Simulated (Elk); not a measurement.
An Elk run on ZrPt with settings drawn from a wide range, so not all are converged; totals and levels move with the basis, and no second program has checked them. Computed with DFT, LDA (Perdew-Wang), all-electron APW+lo, Dirac cores, scalar-relativistic bands (Elk 11.2.3 with local patches). Elk's input is in atomic units.

Command: `OMP_NUM_THREADS=1 elk` The run took 32 s on 1 thread of Arm Neoverse N1, with other jobs on the host, peak memory 0.11 GiB.

```
tasks
  0
  110
  115
  195

xctype
  3

rgkmax
  5.5

gmaxvr
  18

lmaxapw
  12

lmaxo
  8

lmaxi
  2

nrmtscf
  1.5

nempty
  6

epspot
  1e-05

epsengy
  1e-05

maxscl
  100

swidth
  0.008

stype
  3

lradstp
  4

mixtype
  3

hmaxvr
  4

tforce
  .false.

sppath
  './'

avec
  6.26387240309 0.00000000000 0.00000000000
  0.00000000000 6.26387240309 0.00000000000
  0.00000000000 0.00000000000 6.26387240309

atoms
  2
  'Zr.in'
  1
  0.500000000000 0.500000000000 0.500000000000   0.000 0.000 0.000
  'Pt.in'
  1
  0.000000000000 0.000000000000 0.000000000000   0.000 0.000 0.000

ngridk
  7 7 7
```

Muffin-tin radii in the species files: Zr 2.32, Pt 2.50 bohr.

Structure from Materials Project entry mp-11554 (possibly hypothetical), not relaxed further. The listed cell was then made from it by scaling, straining or moving an atom.

Spin–orbit coupling is left out, though it moves levels of the heavy atoms by tenths of an eV or more.

Problem. What does the run give?

Solution. It converged; total energy -22031.6549 Ha, charge error 0.0007 e; sphere charges Zr1 37.13, Pt2 76.50 e; gap none; Zr1 core levels 1s 17786.5, 2s 2460.5, 2p1/2 2253.7, 2p3/2 2168.0, 3s 398.6, 3p1/2 321.6, 3p3/2 307.9, 3d3/2 171.5, 3d5/2 169.0 eV below the Fermi level; 17 SCF iterations.
